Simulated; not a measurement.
Compressing NbSiAs: a fit and a missing row

NbSiAs, P4/nmm, a = 3.511 Å, c = 7.954 Å. The structure is a COD entry; whether it is the stable form wasn't checked. The program: PBE, PAW, 420 eV, Γ-centred 10×10×6 mesh on 6 atoms, Gaussian smearing 0.10 eV; no spin polarisation. Shape and atoms are relaxed at each volume; pressure is positive in compression.

| V (Å³/atom) | P (GPa) |
| --- | --- |
| 14.383 | ? |
| 14.873 | 17.69 |
| 15.363 | 10.80 |
| 15.854 | 4.95 |
| 16.344 | -0.01 |
| 16.834 | -4.19 |
| 17.325 | -7.70 |
| 17.978 | -11.45 |

Take V0 = 16.344 Å³/atom, count pressures from its P0 = -0.01 GPa, fit the third-order Birch–Murnaghan form to the other rows, and predict the missing pressure.

With the Eulerian strain f = ½[(V0/V)^(2/3) − 1] and y = (P − P0)/[3f(1 + 2f)^(5/2)], the form is the line y = B0 + 1.5 B0 (B0′ − 4) f. Rows (f, y): 0.03245, 155.4; 0.02106, 154.3; 0.01025, 153.3; -0.00975, 150.1; -0.01906, 148.2; -0.03077, 145.3. Means f = 0.0006967, y = 151.10; Σ(Δf)² = 0.003004, ΣΔfΔy = 0.4730; the slope is their ratio. y = 151.0 + 157.5 f GPa, so B0 = 151.0 GPa and B0′ = 4 + 2 × (157.5)/(3 × 151.0) = 4.70. At V = 14.383, f = 0.04447, y = 158.00 and P = 26.07 GPa. The run gave 25.80 GPa, so the fit is 0.27 GPa too high, a small miss on the scale of the series.

Wall time of the runs with 6 atoms in the input, where recorded: PBE fixed-volume relaxation (7 runs), 24 to 33 s each; PBE cell relaxation, 1.9 min. They ran on one thread (processor not recorded). The times give a sense of scale, and aren't a controlled comparison. The program was a development build.
